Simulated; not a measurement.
Crystal: Ti3InC.

```xyz
5
Lattice="4.2356 0.0000 0.0000 0.0000 4.2356 0.0000 0.0000 0.0000 4.2356" Properties=species:S:1:pos:R:3 pbc="T T T"
In    0.0000    0.0000    0.0000
Ti    0.0000    2.1178    2.1178
Ti    2.1178    0.0000    2.1178
Ti    2.1178    2.1178    0.0000
C     2.1178    2.1178    2.1178
```

The cell comes from a database or a generator and needn't be the stable form of this composition.

* Program: an electronic-structure code
* Task: relaxation of cell and atoms
* Functional: PBEsol
* Potentials or basis: built-in PAW
* Cutoff: 420 eV (not typed: the program's choice for these potentials)
* k mesh: 6 × 6 × 6
* Occupations: fermi-dirac, width 0.05 eV
* Spin: no spin polarisation

At the start: volume 15.20 Å³/atom.

Q: How do energy, volume and symmetry change on relaxing?

A: It ends after 5 steps and the volume is 14.81 Å³/atom (-2.6 %); space group Pm-3m (No. 221, to 0.05 Å).

Step by step:
```tsv
step	energy change (eV)	largest force (eV/Å)	volume (Å³)
1	0.0000	0.0000	75.99
2	-0.0233	0.0000	73.47
3	-0.0252	0.0000	74.07
4	-0.0253	0.0000	74.05
5	-0.0243	0.0000	74.05
```

Final structure:
```
In Ti C
1.0
     4.19921    0.00000    0.00000
     0.00000    4.19921    0.00000
     0.00000    0.00000    4.19921
In Ti C
1 3 1
Direct
  0.00000 0.00000 0.00000
  0.00000 0.50000 0.50000
  0.50000 0.00000 0.50000
  0.50000 0.50000 0.00000
  0.50000 0.50000 0.50000
```

Caveat: the plane-wave basis is chosen anew once the cell has moved, so the energies of steps on either side of that aren't comparable; the PAW data sets come from PBE, with cores solved anew for the run's functional, which leaves a small shift of forces and pressure.

The PBEsol cell relaxation behind this (5 atoms in its input) took 11 s (wall time) on 2 threads of Arm Neoverse V1, with a peak memory of 0.4 GiB. Launch command: `dft run input.yaml --threads 2 --pin off --max-ram 5632MiB --backend cpu --events-out ev --progress --plain --runs-dir out`. The host was shared with other jobs. The program was a development build.
